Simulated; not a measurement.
## Compressing AlCr$_{2}$B$_{2}$: a fit and a missing row

AlCr$_{2}$B$_{2}$, Cmmm, a = 2.922 Å, b = 11.049 Å, c = 2.932 Å. The structure is a Materials Project entry; whether it is the stable form wasn't checked. The program: PBE, PAW, 420 eV, Γ-centred 12×12×12 mesh on 5 atoms, Gaussian smearing 0.10 eV; no spin polarisation. Shape and atoms are relaxed at each volume; pressure is positive in compression.

```tsv
V (Å³/atom)	P (GPa)
8.332	?
8.616	26.22
8.900	16.08
9.184	7.41
9.468	0.02
9.753	-6.29
10.037	-11.65
10.415	-17.55
```

Task: Take V0 = 9.468 Å³/atom, count pressures from its P0 = 0.02 GPa, fit the third-order Birch–Murnaghan form to the other rows, and predict the missing pressure.

Result: With the Eulerian strain f = ½[(V0/V)^(2/3) − 1] and y = (P − P0)/[3f(1 + 2f)^(5/2)], the form is the line y = B0 + 1.5 B0 (B0′ − 4) f. Rows (f, y): 0.03244, 230.1; 0.02105, 229.4; 0.01026, 228.2; -0.00979, 225.7; -0.01908, 224.7; -0.03079, 223.0. Means f = 0.0006817, y = 226.85; Σ(Δf)² = 0.003006, ΣΔfΔy = 0.3438; the slope is their ratio. y = 226.8 + 114.4 f GPa, so B0 = 226.8 GPa and B0′ = 4 + 2 × (114.4)/(3 × 226.8) = 4.34. At V = 8.332, f = 0.04447, y = 231.89 and P = 38.30 GPa. The run gave 38.09 GPa, so the fit is 0.21 GPa too high, a small miss on the scale of the series.

Spin polarisation was left out, and a magnetic state may lie lower.

Cost: 8 runs of about 8.7 core-minutes in all, on Intel Xeon 6975P-C (Granite Rapids) (shared hosts).